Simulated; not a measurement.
## ⁹¹Zr NMR of the central transition in ZrO₂

Cell: a Materials Project structure (computed, not necessarily an observed phase), taken as it stands.

```cif
data_ZrO2
_symmetry_space_group_name_H-M 'Pbca'
_symmetry_Int_Tables_number 61
_cell_length_a 5.2188
_cell_length_b 5.3104
_cell_length_c 10.2164
_cell_angle_alpha 90.000
_cell_angle_beta 90.000
_cell_angle_gamma 90.000
loop_
_atom_site_label
_atom_site_type_symbol
_atom_site_symmetry_multiplicity
_atom_site_Wyckoff_symbol
_atom_site_fract_x
_atom_site_fract_y
_atom_site_fract_z
Zr Zr 8 c 0.5409 0.8412 0.1382
O9 O 8 c 0.8346 0.6699 0.0338
O11 O 8 c 0.2489 0.0871 0.2246
```

One atom of each set is listed.

Level of theory: DFT, PBE, plane waves and PAW (field gradients read without the response of the frozen cores, which leaves them typically 4 to 6 % off), scalar-relativistic, 420 eV cutoff, Γ-centred 5×5×3 k-points, Fermi–Dirac smearing 0.02 eV.

⁹¹Zr has I = 5/2 and Q = -176.0 mb (Pyykkö 2018); at 28.2 T its Larmor frequency is ν₀ = 112.1 MHz. Only the quadrupole interaction is simulated: positions count from each site's isotropic chemical shift, and shift anisotropy, dipolar and J coupling are left out.

Simulated pattern of one Zr site (static powder, Gaussian broadening 6 kHz):

```
offset (kHz)  height
      -137.1       0
      -130.2       3
      -123.3      32
      -116.4      45
      -109.5      47
      -102.6      50
       -95.6      53
       -88.7      56
       -81.8      61
       -74.9      68
       -68.0      80
       -61.1     100
       -54.2      83
       -47.3      70
       -40.4      65
       -33.5      61
       -26.6      59
       -19.7      58
       -12.8      57
        -5.9      58
         1.0      54
         7.9      47
        14.8      49
        21.7      54
        28.6      63
        35.5      86
        42.4      94
        49.3      56
        56.2      46
        63.1      31
        70.0       3
        76.9       0
```

Task: Which |C_Q| and η does the pattern imply?

Result: The pattern spans 190 kHz before broadening and its centre of gravity is at -29.0 kHz, which fixes P_Q; the places of the horns and steps fix η. That gives P_Q = 23.3 MHz, |C_Q| = 22.8 MHz and η = 0.35. The sign of C_Q can't be read from the pattern.

Without spin–orbit coupling (the program notes it for Zr) the gradients can shift by some per cent, and by up to a factor of two, as the program warns.

Timing: the run behind this (24 atoms in its input) took 25 s (wall time) on one thread of AMD EPYC 9R14 (Zen 4), with a peak memory of 0.84 GiB. The command was `dft run input.yaml --threads 1 --pin off --max-ram 3072MiB --backend cpu --events-out ev --progress --plain --runs-dir out`. The host was shared, so the time is rough. The program was a development build.
